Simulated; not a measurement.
Fe: the effect of fixed moment

The system is Fe.

```
Fe
1.0
     0.00000    1.94174    1.96511
     1.49844    0.00000    1.96511
     1.49844    1.94174    0.00000
Fe
1
Direct
  0.00000 0.00000 0.00000
```

Alike in all runs:

```yaml
Program: an electronic-structure code
Task: single point
Functional: PBEsol
Potentials_or_basis: built-in PAW
Cutoff: "420 eV (not typed: the program's choice for these potentials)"
k_mesh: 11 × 11 × 11
Occupations: fermi-dirac, width 0.05 eV
```

```csv
fixed moment,spin,starting moments,energy over the lowest run (meV/atom),pressure (GPa)
0,"collinear spin, program default start",-,437.1,-29.0
0.8,"collinear spin, ferromagnetic start",[0.8] μB,320.2,-26.0
1.5,"collinear spin, ferromagnetic start",[1.5] μB,130.4,-20.1
2.2,"collinear spin, ferromagnetic start",[2.2] μB,0.0,-10.1
3,"collinear spin, ferromagnetic start",[3.0] μB,286.9,12.7
3.8,"collinear spin, ferromagnetic start",[3.8] μB,1625.1,47.7
4.5,"collinear spin, ferromagnetic start",[4.5] μB,4118.6,95.9
6,"collinear spin, ferromagnetic start",[6.0] μB,?,?
```

Q: What does the run with fixed moment 6 give?

A: Energy over the lowest run 11769.8 meV/atom; pressure 217.4 GPa.

Worked out: A parabola through the other rows of the energy over the lowest run, of slope 4010 meV/atom per unit of fixed moment there, extrapolates to 8699.3 meV/atom, against the run's 11769.8. A parabola through the other rows of the pressure, of slope 88.1 GPa per unit of fixed moment there, extrapolates to 205.7 GPa, against the run's 217.4.

Caveats: the total moment is fixed, so each spin has its own Fermi level; the PAW data sets come from PBE, with cores solved anew for the run's functional, which leaves a small shift of forces and pressure; the thresholds are loose for stress; the pressure on the cell as given is tens of GPa (some runs).

Timing: 8 timed runs behind this (PBEsol single point) took 1.9 to 5.7 s of wall time each (median 4.1 s), on 2 threads of AMD EPYC 7R43 (Zen 3). Launch command: `dft run input.yaml --threads 2 --pin off --max-ram 5632MiB --backend cpu --events-out ev --progress --plain --runs-dir out`. The hosts were shared, so the times are rough. The program was a development build.
